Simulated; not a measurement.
Runs of the program on ZnNi. The structure is cubic, space group Pm-3m (No. 221). The conventional cell has a = 2.908 Å, b = 2.908 Å, c = 2.908 Å, α = 90.00°, β = 90.00°, γ = 90.00°. Zn (site symmetry m-3m) is surrounded by 8 Ni at 2.52 Å. Around Ni (site symmetry m-3m) lie 8 Zn at 2.52 Å.

| task | level | potentials or basis | spin | U | cell | k mesh | cutoff (eV) | smearing | hubbard projectors | double counting | atoms under strain | other keys | mesh quality | gap on the mesh (eV) | pressure (GPa) | moment (μB) |
| --- | --- | --- | --- | --- | --- | --- | --- | --- | --- | --- | --- | --- | --- | --- | --- | --- |
| density of states | revPBE+D4+U | JTH PAW | collinear, random start | Ni d U = 3.0 eV | as given | 9 × 9 × 9 | 2400 | cold 0.05 eV | atomic | fll (the default) | - | scf.lower_state_search = light | not flagged | none | -8.3 | 0.19 |
| relaxation of cell and atoms | PBEsol+U | built-in PAW | collinear, ferromagnetic start | Ni d U = 6 eV | relaxed | 9 × 9 × 9 | 420 | gaussian 0.05 eV | ortho-atomic (the default) | fll (the default) | - | - | not flagged | - | 0.0 | 0.18 |
| density of states | RPBE+U | PseudoDojo stringent (PBE files) | collinear, ferromagnetic start | Ni d U = 2 eV | volume scaled by 0.88 | 9 × 9 × 9 | 1415 | tetrahedron | ortho-atomic (the default) | fll | - | - | not flagged | none | 26.9 | 0.00 |
| elastic constants | PBEsol+U | built-in PAW | collinear, random start | Ni d U = 8 eV | as given | 6 × 6 × 6 | 420 | methfessel-paxton 0.1 eV | ortho-atomic (the default) | fll (the default) | relaxed | - | coarse | none | -11.3 | 0.00 |
| atomic charges | LDA+U | built-in PAW earlier set | collinear, ferromagnetic start | Ni d U = 8 eV | as given | 9 × 9 × 9 | 1080 | cold 0.025 eV | ortho-atomic (the default) | fll | - | - | not flagged | none | (b) | (a) |

Task: Estimate the missing entries.

Result: (a) 0.03; (b) -16.8.

Caveats: some runs use coarse meshes; the magnetic or orbital state may not be the lowest; the U is typed as a test and isn't derived for this compound; the PAW data sets come from PBE, with cores solved anew for the run's functional, which leaves a small shift of forces and pressure (some runs); the starting moments weren't kept (some runs); pairwise dispersion overbinds metals, which lowers pressure and volume (some runs); the plane-wave basis is chosen anew once the cell has moved, so the energies of steps on either side of that aren't comparable (some runs); the potentials were made for another functional, which shifts forces and pressure (some runs).

A gap of «none» marks a metal or a gap under the smearing width.

The runs don't all hold the same shells in valence.

Runs at the PBE level aren't shown here.

Timing: 5 timed runs behind this (inputs of 2 atoms) took 20 to 88 s of wall time each (median 30 s), on one thread of Arm Neoverse V2. For example: PBEsol+U elastic-constant run, 20 s; PBEsol+U cell relaxation, 20 s. Launch command: `dft run input.yaml --threads 1 --pin off --max-ram 2560MiB --backend cpu --events-out ev --progress --plain --runs-dir out`. This isn't a like-for-like benchmark. The hosts were shared, so the times are rough. The program was a development build.
